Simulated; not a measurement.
MgRh: elastic constants from stress and strain

```yaml
crystal:
  lattice:
    - [3.09920, 0.00000, 0.00000]
    - [0.00000, 3.09920, 0.00000]
    - [0.00000, 0.00000, 3.09920]
  atoms:
    - { symbol: Mg, position: [0.00000, 0.00000, 0.00000] }
    - { symbol: Rh, position: [0.50000, 0.50000, 0.50000] }
```

Atom numbers follow the list: Mg1, Rh2.

The cell is COD entry 1539836, as deposited and not checked against the literature; nothing was relaxed.

Spin polarisation is left out, and whether a magnetic state lies lower isn't shown here.

The calculation used an electronic-structure code, DFT, PBE, all-electron LAPW, scalar-relativistic.

Settings: a Γ-centred 13×13×13 k mesh, Fermi–Dirac smearing of 0.05 eV, basis error target 0.5 meV/atom, no spin polarisation.

The unstrained cell is at 2.70 GPa. Large strains and very small stresses are left out. Each strain is applied once, with fractional coordinates held (clamped ions), and σ below is the change of stress, positive in tension. One finite strain gives stress–strain coefficients at this pressure with an error of the order of the strain times third-order constants, a few per cent for each per cent of strain. In a metal the k mesh adds noise of tens of per cent to soft shears.

Q: With xy engineering shear strain of +1.5 %, the run gives σxy = 1.22 GPa and γxy = 2εxy = 0.0150. Which stiffness follows?

A: C44 (clamped ions) = σxy/γxy = 82 GPa.

Cost: of two timed runs behind this (inputs of 2 atoms), the shorter needed 19 s of wall time and the longer 45 s, on one thread (processor not recorded). The program was a development build.
